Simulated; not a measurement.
# Rb2CuPbN6O12, one structure, two calculations

Cell: a COD entry, atoms as given.

Space group Fmmm (No. 69); a = 10.6113, b = 10.8196, c = 10.8296 Å.

```
site  Wyckoff  site symmetry       x       y       z
  Rb       8f            222  0.7500  0.7500  0.7500
  Cu       4a            mmm  0.0000  0.0000  0.0000
  Pb       4b            mmm  0.5000  0.5000  0.5000
  N5       8h            m2m  0.5000  0.2011  0.5000
  N7       8g            2mm  0.8056  0.5000  0.5000
  N9       8i            mm2  0.5000  0.5000  0.2000
 O11      16n            .m.  0.4007  0.5000  0.2622
 O15      16m            m..  0.5000  0.2614  0.5975
 O19      16o            ..m  0.7450  0.5981  0.5000
```

One atom of each set is listed; the run and its k-mesh use a cell of 22 atoms with edges of 7.65, 7.58, 7.58 Å.

First run. All values are calculated (DFT, PBE, plane waves and PAW, scalar-relativistic, collinear spin, 420 eV cutoff, Γ-centred 4×4×4 k-points, Fermi–Dirac smearing 0.02 eV), not measured. Start moments as typed (μB): 1 on each Cu, none on the rest.

```json
{"site": "Rb", "V_zz (10²¹ V/m²)": "0.55", "η": "0.32", "m (μB)": "0.00"}
{"site": "Cu", "V_zz (10²¹ V/m²)": "9.40", "η": "0.19", "m (μB)": "0.46"}
{"site": "Pb", "V_zz (10²¹ V/m²)": "5.39", "η": "0.13", "m (μB)": "0.02"}
{"site": "N5", "V_zz (10²¹ V/m²)": "-9.59", "η": "0.24", "m (μB)": "0.02"}
{"site": "N7", "V_zz (10²¹ V/m²)": "-8.61", "η": "0.20", "m (μB)": "0.04"}
{"site": "N9", "V_zz (10²¹ V/m²)": "-9.29", "η": "0.23", "m (μB)": "0.02"}
{"site": "O11", "V_zz (10²¹ V/m²)": "-18.47", "η": "0.63", "m (μB)": "0.01"}
{"site": "O15", "V_zz (10²¹ V/m²)": "-18.14", "η": "0.63", "m (μB)": "0.01"}
{"site": "O19", "V_zz (10²¹ V/m²)": "-18.43", "η": "0.65", "m (μB)": "0.02"}
```

Second run. The same atoms and settings, except that the mesh is 6×6×6 and the Fermi–Dirac smearing is 0.05 eV.

(1) What does the second run give?

Answers

(1) 

```json
{"site": "Rb", "V_zz": "0.50", "η": "0.30", "change of V_zz": "-0.05", "m (μB)": "0.00"}
{"site": "Cu", "V_zz": "7.01", "η": "0.16", "change of V_zz": "-2.39", "m (μB)": "0.46"}
{"site": "Pb", "V_zz": "4.62", "η": "0.09", "change of V_zz": "-0.77", "m (μB)": "0.02"}
{"site": "N5", "V_zz": "-9.55", "η": "0.24", "change of V_zz": "+0.04", "m (μB)": "0.02"}
{"site": "N7", "V_zz": "-8.71", "η": "0.20", "change of V_zz": "-0.10", "m (μB)": "0.04"}
{"site": "N9", "V_zz": "-9.24", "η": "0.23", "change of V_zz": "+0.05", "m (μB)": "0.02"}
{"site": "O11", "V_zz": "-18.48", "η": "0.63", "change of V_zz": "-0.01", "m (μB)": "0.01"}
{"site": "O15", "V_zz": "-18.13", "η": "0.63", "change of V_zz": "+0.01", "m (μB)": "0.01"}
{"site": "O19", "V_zz": "-18.42", "η": "0.64", "change of V_zz": "+0.01", "m (μB)": "0.02"}
```

The largest change of V_zz is on Cu, from 9.40 to 7.01. In per cent, |V_zz| changes by -25 on Cu, -14 on Pb, 0 to +1 on N, 0 on O (all sites that start above 2).

The largest force is 0.9 eV/Å, so the atoms aren't at the calculated equilibrium and relaxing them would move these values. Spin–orbit coupling is left out, which by the program's warning shifts gradients at and beside heavy atoms such as Pb by some per cent, and by up to a factor of two. Semilocal functionals can leave a metal where correlation in the d or f shell opens a gap in the real compound, and that would change the values at and beside Cu. All moments are parallel here, as the start or the cell imposes; many such compounds order antiparallel, where fields and spin densities carried over to other atoms largely cancel. The magnetic order is the one that the run reached from its start moments, not necessarily the measured one (the real compound may not order at all).

Cost: of two timed runs behind this (inputs of 22 atoms), the shorter took 58 s of wall time and the longer 2.7 min, on 4 threads of Arm Neoverse V2. Launch command: `dft run input.yaml --threads 4 --pin off --max-ram 8192MiB --backend cpu --events-out ev --progress --plain --runs-dir out`. The hosts were shared, so the times are rough. The program was a development build.
